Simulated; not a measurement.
Runs of the program on CaMn2As2. The structure is trigonal, space group P-3m1 (No. 164). The conventional cell has a = 4.000 Å, b = 4.000 Å, c = 6.996 Å, α = 90.00°, β = 90.00°, γ = 120.00°. As (site symmetry 3m) has 4 Mn at 2.41 to 2.44 Å as nearest neighbours. Mn (site symmetry 3m) is surrounded by 4 As at 2.41 to 2.44 Å. Around Ca (site symmetry -3m) lie 6 As at 2.99 Å. The cell is a database's computed one.

| level | gap on the mesh (eV) | pressure (GPa) | moment (μB) | relaxed volume (Å³/atom) |
| --- | --- | --- | --- | --- |
| PBEsol+D3(BJ) | - | 0.0 | (b) | (c) |
| BLYP+D4 | none | 0.0 | (a) | 18.76 |
| BLYP+D3(BJ) | none | 0.0 | 4.53 | 18.14 |
| PBEsol+D4 | - | 0.0 | 4.27 | 17.72 |

Alike in all rows: task relaxation of cell and atoms; potentials or basis built-in PAW; spin collinear, ferromagnetic start; cell relaxed; k mesh 8 × 8 × 4; cutoff (eV) 420; smearing fermi-dirac 0.05 eV.

Q: Fill in the values left out.

A: (a) 4.81; (b) 4.16; (c) 17.36.

Caveats: the plane-wave basis is chosen anew once the cell has moved, so the energies of steps on either side of that aren't comparable; only a ferromagnetic start was run, and an antiferromagnetic order may lie lower in energy; the PAW data sets come from PBE, with cores solved anew for the run's functional, which leaves a small shift of forces and pressure; pairwise dispersion overbinds metals, which lowers pressure and volume (some runs).

A k mesh can miss the band edges, and the runs leave out spin-orbit coupling on As.

A gap of «none» marks a metal or a gap under the smearing width.

Runs at the PBE level aren't shown here.

Wall-clock times with 5 atoms in the input: BLYP+D4 cell relaxation, 35 s; PBEsol+D3(BJ) cell relaxation, 40 s; PBEsol+D4 cell relaxation, 44 s; BLYP+D3(BJ) cell relaxation, 50 s. They ran on 2 threads of Intel Xeon 6975P-C (Granite Rapids) or Intel Xeon Platinum 8488C (Sapphire Rapids). Each time covers all that its run computed. The hosts were shared, so the times are rough. The program was a development build.
